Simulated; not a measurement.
**WN₂: a line through an energy map**

Aim: follow the energy of WN₂ (R-3m, No. 166; 3 atoms in the cell) along one coordinate, c/a of the conventional cell, with the other held at volume per atom = 13.23 Å³.

Program: an electronic-structure code. Level of theory: DFT PBEsol+D3(BJ), scalar-relativistic, plane waves, PAW. These are calculated values, not measurements.

1 further run of the same task is left out (set aside as unsound or not needed).

## (1) Starting point

Symmetry: R-3m, No. 166, trigonal system. Conventional cell: a = 2.983 Å, b = 2.983 Å, c = 13.801 Å, α = 90.00°, β = 90.00°, γ = 120.00°. Around W (site symmetry -3m) lie 6 N at 2.01 Å. N (site symmetry 3m) has 3 W at 2.01 Å as nearest neighbours.

As a file:

```
W N
1.0
     1.49135    0.86103    4.60024
    -1.49135    0.86103    4.60024
     0.00000   -1.72207    4.60024
W N
1 2
Direct
  0.00000 0.00000 0.00000
  0.25819 0.25819 0.25819
  0.74181 0.74181 0.74181
```

It is the result of an earlier relaxation at this level (volume 11.81 Å³/atom; gap on the mesh: none (metal)).

## (2) Plan of the line

The energy is mapped over volume and the cell's shape.

First coordinate, volume per atom: 5 values from 10.40 to 13.23 Å³. Second coordinate, c/a of the conventional cell: 5 values from 3.857 to 5.550.

Nothing else is relaxed (fractional coordinates fixed). Energies count from the relaxed crystal. Points are written as (first, second).

## (3) Point (13.23 Å³, 3.857)

input.yaml reads:

```yaml
crystal:
  lattice:
    - [1.6456172385, 0.9500975556, 4.231540167]
    - [-1.6456172385, 0.9500975556, 4.231540167]
    - [0.0, -1.9001951112, 4.231540167]
  atoms:
    - { symbol: W, position: [0.0, 0.0, 0.0] }
    - { symbol: "N", position: [0.2581856177, 0.2581856177, 0.2581856177] }
    - { symbol: "N", position: [0.7418143823, 0.7418143823, 0.7418143823] }
basis:
  ecutwfc: 520.0
kpoints:
  mp_grid: { grid: [18, 18, 18] }
hamiltonian:
  xc: pbesol
  dispersion: d3bj
scf:
  occupations: { method: gaussian, width: 0.15 }
output:
  forces: true
  stress: true
  eigenvalues: true
```

Command:

```
$ dft run input.yaml --threads 1 --pin off --max-ram 2048MiB --backend cpu --events-out ev --progress --plain --runs-dir out
```

Output (excerpt; [...] marks lines left out):

```text
Warning: RAYON_NUM_THREADS=1 ignored (pool sized by the plan → 1); use --threads N
[...]
Pseudopotentials: kind: paw
Pseudopotential: W, paw, valence charge 14, recommended cutoff 420 eV (normal), W.paw
Pseudopotential: N, paw, valence charge 5, recommended cutoff 420 eV (normal), N.paw
Functional definition: PBEsol
[...]
Crystal: 3 atoms, lattice volume = 39.696 Å³
Basis set: ecut = 520 eV, 1053 PW (Γ), exchange–correlation on 72×72×72 points (8 copies of the dense FFT grid, shifted against one another)
Bands: 16, of which v1, the nominal top of the filled ones, is band 12 counted from 1 (11 counted from 0)
Symmetry: 12 space group operations
Space group: R-3m (ITA 166), of the structure as read, at distance tolerance 3.4e-5 Å
k-points: 580 of 5832
[...]
SCF iter   1: F=—  HF=-11012.964205 eV  |F-HF|=—  |Δ(HF+E_count)|=         —  Δρ=1.31e-2  dr2=5.64e-2  ethr=1.77e-3  ⟨swp⟩=5.5  Hψ=48563  notcnv=0
[...]
SCF iter   6: F=-11012.950968 eV  HF=-11012.950968 eV  |F-HF|=3.09e-8  |Δ(HF+E_count)|=   8.95e-7  Δρ=1.53e-5  dr2=6.86e-8  ethr=4.17e-10  ⟨swp⟩=7.3  Hψ=47398  notcnv=0
[...]
SCF converged after 6 iterations
Free energy (F): -11012.950968 eV
[...]
E sigma→0 (E₀):  -11012.945052 eV
Entropy (-TS):   -0.011833 eV (-3.944 meV/atom)
Fermi energy:    10.613396 eV
[...]
--- Forces (eV/Å), atoms counted from 1 ---
  atom   1  W      0.00000000     0.00000000     0.00000000
  atom   2  N     -0.00000000    -0.00000000     1.29256754
  atom   3  N      0.00000000     0.00000000    -1.29256754
[...]
--- Stress (GPa, compression-positive) ---
      -47.883435       0.000000      -0.000000
        0.000000     -47.883435       0.000000
       -0.000000       0.000000     -12.333511
  P = ⅓ Tr σ = -36.0335 GPa (-360.335 kbar)
--- Band table (eV; the first three rows and the last of 580) ---
  k-point 0: bands = ["-64.9868", "-29.0539", "-28.9912", "-28.9912", "-5.1977", "-1.4795", "4.8182", "4.8182", "4.8351", "10.2135", "10.2135", "10.3934", "10.3934", "10.8208", "13.6345", "17.2630"]
[...]
```

It took 12 s on 1 thread of Intel Xeon 6975P-C (Granite Rapids), shared host; peak memory 0.74 GiB.

On the map this point reads 385 meV/atom.

## (4) Variant: occupations.method cold, n_extra_bands 4

input.yaml, as its differences from that of step 3:

```diff
@@ -17,6 +17,7 @@
 scf:
-  occupations: { method: gaussian, width: 0.15 }
+  occupations: { method: cold, width: 0.15 }
+  n_extra_bands: 4
 output:
   forces: true
+  eigenvalues: true
   stress: true
-  eigenvalues: true
```

Command:

```
$ dft run input.yaml --threads 1 --pin off --max-ram 2048MiB --backend cpu --events-out ev --progress --plain --runs-dir out
```

Output (excerpt; [...] marks lines left out):

```text
Warning: RAYON_NUM_THREADS=1 ignored (pool sized by the plan → 1); use --threads N
scf.n_extra_bands = 4 over 12 filled bands (N_el = 24.0): the run solves 16 bands
[...]
Pseudopotentials: kind: paw
Pseudopotential: W, paw, valence charge 14, recommended cutoff 420 eV (normal), W.paw
Pseudopotential: N, paw, valence charge 5, recommended cutoff 420 eV (normal), N.paw
Functional definition: PBEsol
[...]
Crystal: 3 atoms, lattice volume = 39.696 Å³
Basis set: ecut = 520 eV, 1053 PW (Γ), exchange–correlation on 72×72×72 points (8 copies of the dense FFT grid, shifted against one another)
Bands: 16, of which v1, the nominal top of the filled ones, is band 12 counted from 1 (11 counted from 0)
Symmetry: 12 space group operations
Space group: R-3m (ITA 166), of the structure as read, at distance tolerance 3.4e-5 Å
k-points: 580 of 5832
[...]
Stability not checked: this state was not tested for a lower state beside it, because cold or Methfessel-Paxton smearing, or corrected tetrahedra, fill the levels in a way that the test cannot read (fill_not_monotonic; see scf.lower_state_search)
Free energy (F): -11012.944382 eV
[...]
E sigma→0 (E₀):  -11012.945077 eV
Entropy (-TS):   0.002087 eV (0.696 meV/atom)
Fermi energy:    10.604704 eV
[...]
--- Forces (eV/Å), atoms counted from 1 ---
  atom   1  W     -0.00000000    -0.00000000    -0.00000000
  atom   2  N     -0.00000000    -0.00000000     1.28536790
  atom   3  N      0.00000000     0.00000000    -1.28536790
[...]
--- Stress (GPa, compression-positive) ---
      -48.004670       0.000000      -0.000000
        0.000000     -48.004670       0.000000
       -0.000000       0.000000     -12.256458
  P = ⅓ Tr σ = -36.0886 GPa (-360.886 kbar)
--- Band table (eV; the first three rows and the last of 580) ---
  k-point 0: bands = ["-64.9963", "-29.0657", "-28.9980", "-28.9980", "-5.1950", "-1.4758", "4.8185", "4.8185", "4.8354", "10.2170", "10.2170", "10.3881", "10.3881", "10.8250", "13.6303", "17.2636"]
[...]
```

It took 12 s on 1 thread of Intel Xeon 6975P-C (Granite Rapids), shared host; peak memory 0.71 GiB.

```
    run     ending       energy change  pressure (GPa)  gap (eV)  force (eV/Å)  cycles  time
 step 3  converged                   0           -36.0      0.00          1.29       6  12 s
variant  converged  0.0 meV/atom (σ→0)           -36.1      0.00          1.29       6  12 s
```

Changing the smearing leaves the energy as it was (0.0 meV/atom).

## (5) The run at (13.23 Å³, 4.224)

input.yaml, as its differences from that of step 3:

```diff
@@ -2,5 +2,5 @@
   lattice:
-    - [1.6456172385, 0.9500975556, 4.231540167]
-    - [-1.6456172385, 0.9500975556, 4.231540167]
-    - [0.0, -1.9001951112, 4.231540167]
+    - [1.5964574805, 0.9217151561, 4.4961564175]
+    - [-1.5964574805, 0.9217151561, 4.4961564175]
+    - [0.0, -1.8434303122, 4.4961564175]
   atoms:
```

Command:

```
$ dft run input.yaml --threads 1 --pin off --max-ram 2048MiB --backend cpu --events-out ev --progress --plain --runs-dir out
```

Output (excerpt; [...] marks lines left out):

```text
Warning: RAYON_NUM_THREADS=1 ignored (pool sized by the plan → 1); use --threads N
[...]
Pseudopotentials: kind: paw
Pseudopotential: W, paw, valence charge 14, recommended cutoff 420 eV (normal), W.paw
Pseudopotential: N, paw, valence charge 5, recommended cutoff 420 eV (normal), N.paw
Functional definition: PBEsol
[...]
Crystal: 3 atoms, lattice volume = 39.696 Å³
Basis set: ecut = 520 eV, 1043 PW (Γ), FFT grids on a1−a3, a2−a3, a3, exchange–correlation on 48×48×80 points (8 copies of the dense FFT grid, shifted against one another)
Bands: 16, of which v1, the nominal top of the filled ones, is band 12 counted from 1 (11 counted from 0)
Symmetry: 12 space group operations
Space group: R-3m (ITA 166), of the structure as read, at distance tolerance 3.4e-5 Å
k-points: 580 of 5832
[...]
SCF iter   1: F=—  HF=-11013.438642 eV  |F-HF|=—  |Δ(HF+E_count)|=         —  Δρ=1.36e-2  dr2=5.45e-2  ethr=1.77e-3  ⟨swp⟩=5.7  Hψ=49710  notcnv=0
[...]
SCF iter   7: F=-11013.425031 eV  HF=-11013.425030 eV  |F-HF|=2.41e-8  |Δ(HF+E_count)|=   7.40e-7  Δρ=9.78e-6  dr2=2.96e-8  ethr=4.17e-10  ⟨swp⟩=6.9  Hψ=45934  notcnv=0
[...]
SCF converged after 7 iterations
Free energy (F): -11013.425031 eV
[...]
E sigma→0 (E₀):  -11013.422211 eV
Entropy (-TS):   -0.005639 eV (-1.880 meV/atom)
Fermi energy:    10.522571 eV
[...]
--- Forces (eV/Å), atoms counted from 1 ---
  atom   1  W      0.00000000     0.00000000     0.00000000
  atom   2  N     -0.00000000     0.00000000     1.52110911
  atom   3  N      0.00000000    -0.00000000    -1.52110911
[...]
--- Stress (GPa, compression-positive) ---
      -40.194403       0.000000      -0.000000
        0.000000     -40.194403       0.000000
       -0.000000       0.000000     -13.635627
  P = ⅓ Tr σ = -31.3415 GPa (-313.415 kbar)
--- Band table (eV; the first three rows and the last of 580) ---
  k-point 0: bands = ["-65.0784", "-29.1720", "-29.0725", "-29.0725", "-5.4156", "-1.8772", "4.5508", "4.7541", "4.7541", "10.0847", "10.0847", "10.3053", "10.3053", "10.5278", "13.4127", "17.1007"]
[...]
```

Run time: 12 s. Hardware: 1 thread of Intel Xeon 6975P-C (Granite Rapids), shared host; peak memory 0.7 GiB.

On the map this point reads 227 meV/atom.

## (6) Grid point (13.23 Å³, 4.627)

input.yaml, as its differences from that of step 5:

```diff
@@ -2,5 +2,5 @@
   lattice:
-    - [1.5964574805, 0.9217151561, 4.4961564175]
-    - [-1.5964574805, 0.9217151561, 4.4961564175]
-    - [0.0, -1.8434303122, 4.4961564175]
+    - [1.5487651057, 0.8941799507, 4.777327488]
+    - [-1.5487651057, 0.8941799507, 4.777327488]
+    - [0.0, -1.7883599014, 4.777327488]
   atoms:
```

Command:

```
$ dft run input.yaml --threads 1 --pin off --max-ram 2048MiB --backend cpu --events-out ev --progress --plain --runs-dir out
```

Output (excerpt; [...] marks lines left out):

```text
Warning: RAYON_NUM_THREADS=1 ignored (pool sized by the plan → 1); use --threads N
[...]
Pseudopotentials: kind: paw
Pseudopotential: W, paw, valence charge 14, recommended cutoff 420 eV (normal), W.paw
Pseudopotential: N, paw, valence charge 5, recommended cutoff 420 eV (normal), N.paw
Functional definition: PBEsol
[...]
Crystal: 3 atoms, lattice volume = 39.696 Å³
Basis set: ecut = 520 eV, 1055 PW (Γ), FFT grids on a1−a3, a2−a3, a3, exchange–correlation on 48×48×80 points (8 copies of the dense FFT grid, shifted against one another)
Bands: 16, of which v1, the nominal top of the filled ones, is band 12 counted from 1 (11 counted from 0)
Symmetry: 12 space group operations
Space group: R-3m (ITA 166), of the structure as read, at distance tolerance 3.4e-5 Å
k-points: 580 of 5832
[...]
SCF iter   1: F=—  HF=-11013.738122 eV  |F-HF|=—  |Δ(HF+E_count)|=         —  Δρ=1.46e-2  dr2=6.75e-2  ethr=1.77e-3  ⟨swp⟩=5.7  Hψ=50494  notcnv=0
[...]
SCF iter   7: F=-11013.722495 eV  HF=-11013.722495 eV  |F-HF|=2.00e-8  |Δ(HF+E_count)|=   3.95e-7  Δρ=9.03e-6  dr2=3.38e-8  ethr=4.17e-10  ⟨swp⟩=7.8  Hψ=48951  notcnv=0
[...]
SCF converged after 7 iterations
Free energy (F): -11013.722495 eV
[...]
E sigma→0 (E₀):  -11013.721346 eV
Entropy (-TS):   -0.002299 eV (-0.766 meV/atom)
Fermi energy:    10.371199 eV
[...]
--- Forces (eV/Å), atoms counted from 1 ---
  atom   1  W     -0.00000000     0.00000000     0.00000000
  atom   2  N      0.00000000     0.00000000     1.86381206
  atom   3  N      0.00000000    -0.00000000    -1.86381206
[...]
--- Stress (GPa, compression-positive) ---
      -30.101835       0.000000       0.000000
        0.000000     -30.101835      -0.000000
        0.000000      -0.000000     -17.873055
  P = ⅓ Tr σ = -26.0256 GPa (-260.256 kbar)
--- Band table (eV; the first three rows and the last of 580) ---
  k-point 0: bands = ["-65.1197", "-29.2402", "-29.1009", "-29.1009", "-5.6455", "-2.3010", "4.2332", "4.7658", "4.7658", "9.9838", "9.9838", "10.1500", "10.2472", "10.2472", "13.0943", "16.9455"]
[...]
```

It took 11 s on 1 thread of Intel Xeon 6975P-C (Granite Rapids), shared host; peak memory 0.72 GiB.

That is 127 meV/atom from the zero.

## (7) The run at (13.23 Å³, 5.068)

input.yaml, as its differences from that of step 6:

```diff
@@ -2,5 +2,5 @@
   lattice:
-    - [1.5487651057, 0.8941799507, 4.777327488]
-    - [-1.5487651057, 0.8941799507, 4.777327488]
-    - [0.0, -1.7883599014, 4.777327488]
+    - [1.5024919777, 0.8674641478, 5.0761190637]
+    - [-1.5024919777, 0.8674641478, 5.0761190637]
+    - [0.0, -1.7349282956, 5.0761190637]
   atoms:
```

Command:

```
$ dft run input.yaml --threads 1 --pin off --max-ram 2048MiB --backend cpu --events-out ev --progress --plain --runs-dir out
```

Output (excerpt; [...] marks lines left out):

```text
Warning: RAYON_NUM_THREADS=1 ignored (pool sized by the plan → 1); use --threads N
[...]
Pseudopotentials: kind: paw
Pseudopotential: W, paw, valence charge 14, recommended cutoff 420 eV (normal), W.paw
Pseudopotential: N, paw, valence charge 5, recommended cutoff 420 eV (normal), N.paw
Functional definition: PBEsol
[...]
Crystal: 3 atoms, lattice volume = 39.696 Å³
Basis set: ecut = 520 eV, 1075 PW (Γ), FFT grids on a1−a3, a2−a3, a3, exchange–correlation on 48×48×80 points (8 copies of the dense FFT grid, shifted against one another)
Bands: 16, of which v1, the nominal top of the filled ones, is band 12 counted from 1 (11 counted from 0)
Symmetry: 12 space group operations
Space group: R-3m (ITA 166), of the structure as read, at distance tolerance 3.4e-5 Å
k-points: 580 of 5832
[...]
SCF iter   1: F=—  HF=-11013.789407 eV  |F-HF|=—  |Δ(HF+E_count)|=         —  Δρ=1.49e-2  dr2=7.53e-2  ethr=1.77e-3  ⟨swp⟩=5.6  Hψ=51310  notcnv=0
[...]
SCF iter   7: F=-11013.773343 eV  HF=-11013.773343 eV  |F-HF|=3.03e-9  |Δ(HF+E_count)|=   2.10e-7  Δρ=4.89e-6  dr2=1.33e-8  ethr=4.17e-10  ⟨swp⟩=7.9  Hψ=48858  notcnv=0
[...]
SCF converged after 7 iterations
Free energy (F): -11013.773343 eV
[...]
E sigma→0 (E₀):  -11013.772685 eV
Entropy (-TS):   -0.001317 eV (-0.439 meV/atom)
Fermi energy:    10.181125 eV
[...]
--- Forces (eV/Å), atoms counted from 1 ---
  atom   1  W      0.00000000     0.00000000    -0.00000000
  atom   2  N     -0.00000000     0.00000000     2.34130353
  atom   3  N      0.00000000    -0.00000000    -2.34130353
[...]
--- Stress (GPa, compression-positive) ---
      -18.053384       0.000000      -0.000000
        0.000000     -18.053384       0.000000
       -0.000000       0.000000     -24.076133
  P = ⅓ Tr σ = -20.0610 GPa (-200.610 kbar)
--- Band table (eV; the first three rows and the last of 580) ---
  k-point 0: bands = ["-65.1179", "-29.2726", "-29.0730", "-29.0730", "-5.8668", "-2.7229", "3.8837", "4.8801", "4.8801", "9.7211", "9.9419", "9.9419", "10.2293", "10.2293", "12.6066", "16.8852"]
[...]
```

Wall time 12 s (1 thread of Intel Xeon 6975P-C (Granite Rapids), shared host); peak memory 0.67 GiB.

Energy on the map's scale: 111 meV/atom.

## (8) The run at (13.23 Å³, 5.550)

input.yaml, as its differences from that of step 7:

```diff
@@ -2,5 +2,5 @@
   lattice:
-    - [1.5024919777, 0.8674641478, 5.0761190637]
-    - [-1.5024919777, 0.8674641478, 5.0761190637]
-    - [0.0, -1.7349282956, 5.0761190637]
+    - [1.4576089742, 0.8415509336, 5.3935419001]
+    - [-1.4576089742, 0.8415509336, 5.3935419001]
+    - [0.0, -1.6831018672, 5.3935419001]
   atoms:
```

Command:

```
$ dft run input.yaml --threads 1 --pin off --max-ram 2048MiB --backend cpu --events-out ev --progress --plain --runs-dir out
```

Output (excerpt; [...] marks lines left out):

```text
Warning: RAYON_NUM_THREADS=1 ignored (pool sized by the plan → 1); use --threads N
[...]
Pseudopotentials: kind: paw
Pseudopotential: W, paw, valence charge 14, recommended cutoff 420 eV (normal), W.paw
Pseudopotential: N, paw, valence charge 5, recommended cutoff 420 eV (normal), N.paw
Functional definition: PBEsol
[...]
Crystal: 3 atoms, lattice volume = 39.696 Å³
Basis set: ecut = 520 eV, 1095 PW (Γ), FFT grids on a1−a3, a2−a3, a3, exchange–correlation on 48×48×90 points (8 copies of the dense FFT grid, shifted against one another)
Bands: 16, of which v1, the nominal top of the filled ones, is band 12 counted from 1 (11 counted from 0)
Symmetry: 12 space group operations
Space group: R-3m (ITA 166), of the structure as read, at distance tolerance 3.4e-5 Å
k-points: 580 of 5832
[...]
SCF iter   1: F=—  HF=-11013.541763 eV  |F-HF|=—  |Δ(HF+E_count)|=         —  Δρ=1.46e-2  dr2=7.02e-2  ethr=1.77e-3  ⟨swp⟩=5.9  Hψ=52125  notcnv=0
[...]
SCF iter   7: F=-11013.526865 eV  HF=-11013.526865 eV  |F-HF|=7.17e-9  |Δ(HF+E_count)|=   5.03e-8  Δρ=7.36e-6  dr2=1.99e-8  ethr=4.17e-10  ⟨swp⟩=7.8  Hψ=49289  notcnv=0
[...]
SCF converged after 7 iterations
Free energy (F): -11013.526865 eV
[...]
E sigma→0 (E₀):  -11013.525643 eV
Entropy (-TS):   -0.002445 eV (-0.815 meV/atom)
Fermi energy:    9.922820 eV
[...]
--- Forces (eV/Å), atoms counted from 1 ---
  atom   1  W     -0.00000000     0.00000000     0.00000000
  atom   2  N      0.00000000    -0.00000000     2.89689702
  atom   3  N      0.00000000     0.00000000    -2.89689702
[...]
--- Stress (GPa, compression-positive) ---
       -4.447084       0.000000       0.000000
        0.000000      -4.447084       0.000000
        0.000000       0.000000     -31.545262
  P = ⅓ Tr σ = -13.4798 GPa (-134.798 kbar)
--- Band table (eV; the first three rows and the last of 580) ---
  k-point 0: bands = ["-65.0648", "-29.2613", "-28.9736", "-28.9736", "-6.0689", "-3.1325", "3.5086", "5.1137", "5.1137", "9.2662", "9.9762", "9.9762", "10.2707", "10.2707", "11.9408", "16.5080"]
[...]
```

It took 13 s on 1 thread of Intel Xeon 6975P-C (Granite Rapids), shared host; peak memory 0.71 GiB.

That is 193 meV/atom from the zero.

## (9) Changing settings: mp_grid.grid [22, 22, 22]

input.yaml, as its differences from that of step 8:

```diff
@@ -12,3 +12,3 @@
 kpoints:
-  mp_grid: { grid: [18, 18, 18] }
+  mp_grid: { grid: [22, 22, 22] }
 hamiltonian:
@@ -20,3 +20,3 @@
   forces: true
+  eigenvalues: true
   stress: true
-  eigenvalues: true
```

Command:

```
$ dft run input.yaml --threads 1 --pin off --max-ram 2048MiB --backend cpu --events-out ev --progress --plain --runs-dir out
```

Output (excerpt; [...] marks lines left out):

```text
Warning: RAYON_NUM_THREADS=1 ignored (pool sized by the plan → 1); use --threads N
[...]
Pseudopotentials: kind: paw
Pseudopotential: W, paw, valence charge 14, recommended cutoff 420 eV (normal), W.paw
Pseudopotential: N, paw, valence charge 5, recommended cutoff 420 eV (normal), N.paw
Functional definition: PBEsol
[...]
Crystal: 3 atoms, lattice volume = 39.696 Å³
Basis set: ecut = 520 eV, 1095 PW (Γ), FFT grids on a1−a3, a2−a3, a3, exchange–correlation on 48×48×90 points (8 copies of the dense FFT grid, shifted against one another)
Bands: 16, of which v1, the nominal top of the filled ones, is band 12 counted from 1 (11 counted from 0)
Symmetry: 12 space group operations
Space group: R-3m (ITA 166), of the structure as read, at distance tolerance 3.4e-5 Å
k-points: 1024 of 10648
[...]
SCF iter   1: F=—  HF=-11013.541626 eV  |F-HF|=—  |Δ(HF+E_count)|=         —  Δρ=1.46e-2  dr2=7.00e-2  ethr=1.77e-3  ⟨swp⟩=5.9  Hψ=92125  notcnv=0
[...]
SCF iter   7: F=-11013.526836 eV  HF=-11013.526836 eV  |F-HF|=6.82e-9  |Δ(HF+E_count)|=   5.30e-8  Δρ=7.00e-6  dr2=1.86e-8  ethr=4.17e-10  ⟨swp⟩=7.8  Hψ=87111  notcnv=0
[...]
SCF converged after 7 iterations
Free energy (F): -11013.526836 eV
[...]
E sigma→0 (E₀):  -11013.525769 eV
Entropy (-TS):   -0.002133 eV (-0.711 meV/atom)
Fermi energy:    9.916545 eV
[...]
--- Forces (eV/Å), atoms counted from 1 ---
  atom   1  W     -0.00000000     0.00000000     0.00000000
  atom   2  N      0.00000000    -0.00000000     2.90327218
  atom   3  N      0.00000000     0.00000000    -2.90327218
[...]
--- Stress (GPa, compression-positive) ---
       -4.424229       0.000000       0.000000
       -0.000000      -4.424229       0.000000
        0.000000       0.000000     -31.604166
  P = ⅓ Tr σ = -13.4842 GPa (-134.842 kbar)
--- Band table (eV; the first three rows and the last of 1024) ---
  k-point 0: bands = ["-65.0645", "-29.2611", "-28.9731", "-28.9731", "-6.0682", "-3.1319", "3.5086", "5.1144", "5.1144", "9.2664", "9.9769", "9.9769", "10.2713", "10.2713", "11.9408", "16.5085"]
[...]
```

It took 20 s on 1 thread of Intel Xeon 6975P-C (Granite Rapids), shared host; peak memory 0.96 GiB.

```
    run     ending  energy change  pressure (GPa)  gap (eV)  force (eV/Å)  cycles  time
 step 8  converged              0           -13.5      0.00          2.90       7  13 s
variant  converged   0.0 meV/atom           -13.5      0.00          2.90       7  20 s
```

Changing the k-point mesh leaves the energy as it was (0.0 meV/atom). Cost: 20 s against 13 s.

## (10) The line in numbers

| c/a of the conventional cell | step | energy (meV/atom) | slope (meV/atom per unit) | pressure (GPa) | band gap on the k-mesh (eV) | largest force on an atom (eV/Å) |
| --- | --- | --- | --- | --- | --- | --- |
| 3.857 | 3 | 385 | −507 | −36.0 | 0.000 | 1.29 |
| 4.224 | 5 | 227 | −346 | −31.3 | 0.000 | 1.52 |
| 4.627 | 6 | 127 | −146 | −26.0 | 0.000 | 1.86 |
| 5.068 | 7 | 111 | 65 | −20.1 | 0.144 | 2.34 |
| 5.550 | 8 | 193 | 269 | −13.5 | 0.000 | 2.90 |

Energies count from the relaxed crystal. Slopes come from the forces (and the stress, where the cell changes), not from differences of energies.

```
                                                                       run       outcome
step 4, run with occupations.method cold, n_extra_bands 4 (against step 3)  0.0 meV/atom
               step 9, run with mp_grid.grid [22, 22, 22] (against step 8)  0.0 meV/atom
```

In words: Along the line the energy is lowest at 5.068, 111 meV/atom from the zero. Energies and slopes round the minimum, fitted together, put the minimum at 4.9270, with a curvature of about 470 meV/atom per (unit)². The highest point computed, at 3.857, lies 274 meV/atom above the lowest. The gap on the mesh reads zero on part of the line; semilocal functionals close small gaps early. This is one cut through a surface in two coordinates; the map's lowest point lies off it. The gap on the mesh closes on part of the grid. Spin-orbit coupling is left out, which matters for the bands of W.
